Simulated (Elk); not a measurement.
# LiF (Griceite) under changes of volume

One of the cells (8.169 Å³/atom); the others are scaled copies at fixed shape and fractional positions:

```
F Li
1.0
     2.84823    0.00000    0.00000
     1.42411    2.46664    0.00000
     1.42411    0.82221    2.32557
F Li
1 1
Cartesian
  2.8482 1.6444 1.1628
  0.0000 0.0000 0.0000
```

```yaml
Program: Elk 11.2.3 (patched build)
Functional: BP86
Potentials_or_basis: APW+lo converged
rgkmax: 10
k_mesh: 9 × 9 × 9
Occupations: fermi-dirac, width 0.05 eV
Spin: no spin polarisation
```

```tsv
volume (Å³/atom)	energy over the lowest point (meV/atom)	gap on the mesh (eV)
7.679	15.71	9.65
7.842	9.19	9.45
8.006	4.53	9.26
8.169	1.55	9.08
8.333	0.09	8.91
8.496	0.00	8.74
8.659	?	?
```

Task: What does the run at 8.659 Å³/atom give?

Result: Energy over the lowest point 1.15 meV/atom; gap on the mesh 8.59 eV.

Worked out: A Birch-Murnaghan fit of order 3 (a polynomial in V^(-2/3)) to the other rows has its minimum at 8.43 Å³/atom with B0 = V·E''(V) = 65 GPa and B' = 4.3. It gives 1.13 meV/atom at 8.659 Å³/atom, against the run's 1.15. A straight line through the other rows of the gap, of slope -8.97 eV per unit of ln V (its deformation potential), extrapolates to 8.56 eV, against the run's 8.59.

Energies are extrapolated to zero smearing.

Caveats: an odd mesh through Γ misses points on the zone boundary, where band edges often lie.

Run times: 7 timed runs behind this (BP86 equation of state; inputs of 2 atoms) needed 18 to 22 s of wall time each (median 21 s), on 4 threads of Intel Xeon Platinum 8375C (Ice Lake). The hosts were shared with other jobs, which can slow a run.
